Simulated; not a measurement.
ZrS₃ (P2_1/m) from a database structure at its r2SCAN+rVV10 geometry, run in a plane-wave code at 3 levels of theory. No magnetic order and no zero-point or thermal motion.

The PBE+SOC input:
```yaml
crystal:
  lattice:
    - [5.1518668903, 0.0, 0.0059476745]
    - [0.0, 3.6378875613, 0.0]
    - [-1.1711971061, 0.0, 8.9329220403]
  atoms:
    - { symbol: Zr, position: [0.2847249022, 0.75, 0.65460007] }
    - { symbol: Zr, position: [0.7152750978, 0.25, 0.34539993] }
    - { symbol: S, position: [0.8736688389, 0.75, 0.1683991211] }
    - { symbol: S, position: [0.1263311611, 0.25, 0.8316008789] }
    - { symbol: S, position: [0.2374326053, 0.25, 0.4455089844] }
    - { symbol: S, position: [0.7625673947, 0.75, 0.5544910156] }
    - { symbol: S, position: [0.5271935337, 0.25, 0.8283988505] }
    - { symbol: S, position: [0.4728064663, 0.75, 0.1716011495] }
kpoints:
  mp_grid: { grid: [6, 8, 4] }
  band_path:
    path:
      - [0.0, 0.0, 0.0]
      - [0.0, 0.5, 0.0]
      - [0.0, 0.5, 0.5]
      - [0.0, 0.0, 0.5]
      - [-0.5, 0.0, 0.5]
      - [-0.5, 0.5, 0.5]
      - [-0.5, 0.5, 0.0]
      - [-0.5, 0.0, 0.0]
      - [0.213542, 0.0, -0.044271]
    npoints: 1
hamiltonian:
  xc: pbe
scf:
  occupations: { method: fermi_dirac, width: 0.02 }
  n_extra_bands: 12
magnetization:
  noncollinear: true
  spin_orbit: true
output:
  forces: true
  stress: true
  eigenvalues: true
```

Main results, then, where recorded, the levels near the gap in eV from the Fermi energy (columns number the bands from 0), one row a point of the path (Γ, Z, D, B, A, E, C₂, Y₂, (0.214, 0, -0.044)):
```
Crystal: 8 atoms, lattice volume = 167.445 Å³
Symmetry: 4 space group operations + 4 with time reversal
Magnetic group: BNS 11.51 (UNI 58)
```
```
Basis set: ecut = 420 eV, 3281 PW (Γ)
k-points: 70 of 192
SCF 1 converged in 10 iterations: F = -13791.578926 eV  dr2 = 2.28e-8
Free energy (F): -13791.578926 eV
Fermi energy:    7.946060 eV
--- Forces (eV/Å), atoms counted from 1 ---
  atom   1  Zr    -0.00235      0.00000    -0.02606
  atom   2  Zr      0.00235      0.00000      0.02606
  atom   3  S       0.20579      0.00000      0.02857
  atom   4  S     -0.20579      0.00000    -0.02857
  atom   5  S       0.00277      0.00000    -0.04354
  atom   6  S     -0.00277      0.00000      0.04354
  atom   7  S       0.20142      0.00000    -0.03167
  atom   8  S     -0.20142      0.00000      0.03167
--- Stress (GPa, compression-positive) ---
        1.929723       0.000000       0.033438
        0.000000       1.258172       0.000000
        0.033438       0.000000       1.723005
  P = ⅓ Tr σ = 1.6370 GPa (16.370 kbar)
```
```tsv
band_52	band_53	band_54	band_55	band_56	band_57	band_58	band_59	band_60	band_61	band_62	band_63	band_64	band_65
-0.990	-0.990	-0.911	-0.911	-0.686	-0.686	-0.604	-0.604	0.615	0.615	1.035	1.035	2.816	2.816
-2.108	-2.108	-2.108	-2.108	-1.354	-1.354	-1.354	-1.354	2.722	2.722	2.722	2.722	2.923	2.923
-2.226	-2.226	-2.226	-2.226	-1.340	-1.340	-1.340	-1.340	2.745	2.745	2.745	2.745	2.937	2.937
-0.928	-0.928	-0.883	-0.883	-0.754	-0.754	-0.642	-0.642	0.551	0.551	1.119	1.119	2.802	2.802
-1.591	-1.591	-1.001	-1.001	-0.845	-0.845	-0.810	-0.810	0.888	0.888	1.005	1.005	1.137	1.137
-2.035	-2.035	-2.035	-2.035	-1.552	-1.552	-1.552	-1.552	1.311	1.311	1.311	1.311	2.724	2.724
-2.088	-2.088	-2.088	-2.088	-1.430	-1.430	-1.430	-1.430	1.298	1.298	1.298	1.298	2.645	2.645
-1.116	-1.116	-0.786	-0.786	-0.735	-0.735	-0.651	-0.651	0.844	0.844	1.016	1.016	1.117	1.117
-0.936	-0.936	-0.882	-0.882	-0.742	-0.742	-0.556	-0.556	0.774	0.774	1.040	1.040	2.191	2.191
```

PBE+SOC gives an indirect gap of 1.11 eV, from k = (0.214, 0, -0.044) to B; the least direct gap is 1.19 eV at B.

HSE06. Against the first input these blocks differ (the band path and keys that only write files left aside):
```yaml
kpoints:
  mp_grid: { grid: [4, 4, 2] }
hamiltonian:
  xc: hse06
scf:
  occupations: { method: fixed }
  n_extra_bands: 6
```
(magnetization left out)

```
Basis set: ecut = 420 eV, 3281 PW (Γ)
k-points: 18 of 32
SCF 1 stopped early in 5 iterations: F = -13789.791365 eV  dr2 = 5.49e-5
Exchange kernel: α = 0.2500, screened, ω = 0.2079 Å⁻¹, Wigner–Seitz truncation, v(0) = 1037.1104 eV·Å³, q-mesh 4×4×2
SCF 2 stopped early in 8 iterations: F = -13798.158593 eV  dr2 = 6.05e-7
hybrid outer 1: dexx = +3.396e-2 eV, tail = 2.53e-5 eV
SCF 3 converged in 6 iterations: F = -13798.158512 eV  dr2 = 6.02e-10
hybrid outer 2: dexx = +8.112e-7 eV, tail = 7.55e-9 eV, Δε = 7.71e-4 eV, ΔF = 1.35e-3 eV/Å
Free energy (F): -13798.158512 eV
Fermi energy:    6.805325 eV
--- Forces (eV/Å), atoms counted from 1 ---
  atom   1  Zr      0.00074      0.00000      0.05596
  atom   2  Zr    -0.00074      0.00000    -0.05596
  atom   3  S     -0.24124      0.00000      0.18969
  atom   4  S       0.24124      0.00000    -0.18969
  atom   5  S       0.00205      0.00000      0.10701
  atom   6  S     -0.00205      0.00000    -0.10701
  atom   7  S     -0.24549      0.00000    -0.17992
  atom   8  S       0.24549      0.00000      0.17992
--- Stress (GPa, compression-positive) ---
       -0.554363       0.000000       0.027696
        0.000000      -0.122963       0.000000
        0.027696       0.000000      -0.088264
  P = ⅓ Tr σ = -0.2552 GPa (-2.552 kbar)
```
```tsv
band_26	band_27	band_28	band_29	band_30	band_31	band_32
-0.485	-0.358	-0.123	-0.017	2.056	2.564	4.367
-1.738	-1.738	-0.870	-0.870	4.295	4.295	4.653
-1.858	-1.858	-0.857	-0.857	4.325	4.325	4.673
-0.377	-0.355	-0.192	-0.057	2.002	2.634	4.386
-1.082	-0.451	-0.300	-0.262	2.424	2.515	2.658
-1.602	-1.602	-1.082	-1.082	2.927	2.927	4.257
-1.676	-1.676	-0.961	-0.961	2.908	2.908	4.169
-0.567	-0.243	-0.162	-0.107	2.376	2.514	2.632
-0.373	-0.349	-0.186	0.009	2.234	2.559	3.737
```

HSE06 gives an indirect gap of 1.99 eV, from k = (0.214, 0, -0.044) to B; the least direct gap is 2.06 eV at B. With the atoms held, the mean pressure is -0.3 GPa (compression positive). (The program warns that its thresholds are loose for a hybrid's stress.)

PBE0. Against the first input these blocks differ (the band path and keys that only write files left aside):
```yaml
kpoints:
  mp_grid: { grid: [4, 4, 2] }
hamiltonian:
  xc: pbe0
scf:
  occupations: { method: fixed }
  n_extra_bands: 6
```
(magnetization left out)

```
Basis set: ecut = 420 eV, 3281 PW (Γ)
k-points: 18 of 32
SCF 1 stopped early in 5 iterations: F = -13789.791674 eV  dr2 = 5.47e-5
SCF 2 stopped early in 8 iterations: F = -13798.770331 eV  dr2 = 2.01e-6
hybrid outer 1: dexx = +5.169e-2 eV, tail = 3.78e-5 eV
SCF 3 converged in 7 iterations: F = -13798.770347 eV  dr2 = 1.37e-9
hybrid outer 2: dexx = +2.219e-6 eV, tail = 1.46e-8 eV, Δε = 1.04e-3 eV, ΔF = 1.60e-3 eV/Å
Free energy (F): -13798.770347 eV
Fermi energy:    6.439640 eV
--- Forces (eV/Å), atoms counted from 1 ---
  atom   1  Zr      0.00057      0.00000      0.06498
  atom   2  Zr    -0.00057      0.00000    -0.06498
  atom   3  S     -0.26538      0.00000      0.18918
  atom   4  S       0.26538      0.00000    -0.18918
  atom   5  S       0.00213      0.00000      0.10852
  atom   6  S     -0.00213      0.00000    -0.10852
  atom   7  S     -0.26844      0.00000    -0.17639
  atom   8  S       0.26844      0.00000      0.17639
--- Stress (GPa, compression-positive) ---
       -0.639370       0.000000       0.025273
        0.000000      -0.182106       0.000000
        0.025273       0.000000      -0.135795
  P = ⅓ Tr σ = -0.3191 GPa (-3.191 kbar)
```
```tsv
band_26	band_27	band_28	band_29	band_30	band_31	band_32
-0.496	-0.369	-0.123	-0.010	2.775	3.284	5.086
-1.764	-1.764	-0.888	-0.888	5.021	5.021	5.393
-1.887	-1.887	-0.874	-0.874	5.052	5.052	5.414
-0.389	-0.368	-0.193	-0.051	2.718	3.358	5.112
-1.104	-0.464	-0.306	-0.267	3.142	3.237	3.378
-1.625	-1.625	-1.105	-1.105	3.651	3.651	4.981
-1.701	-1.701	-0.982	-0.982	3.632	3.632	4.891
-0.570	-0.248	-0.165	-0.107	3.093	3.236	3.351
-0.377	-0.358	-0.190	0.010	2.956	3.278	4.459
```

The PBE0 gap is indirect, 2.71 eV (k = (0.214, 0, -0.044) to B), below the direct gap of 2.77 eV at B. With the atoms held, the mean pressure is -0.3 GPa (compression positive). The stress of a hybrid is loosely converged here.

Small level splittings and stresses of the hybrids carry the error of their coarser meshes.

Totals of different functionals, or with and without spin-orbit coupling, can't be compared.

Only the levels marked +SOC include spin-orbit coupling.

Timing: 6 timed runs behind this (inputs of 8 atoms) needed 13 s to 1.9 min of wall time each (median 83 s), on 4 threads of Arm Neoverse V1. Among them: PBE band structure, 13 s; r2SCAN+rVV10 relaxation, 86 s; HSE06 single point, 1.9 min; PBE0 single point, 1.9 min. Launch command: `dft run input.yaml --threads 4 --pin off --max-ram 5529MiB --backend cpu --events-out ev --progress --plain --runs-dir out`. This isn't a like-for-like benchmark. The hosts were shared, so the times are rough. The program was a development build.
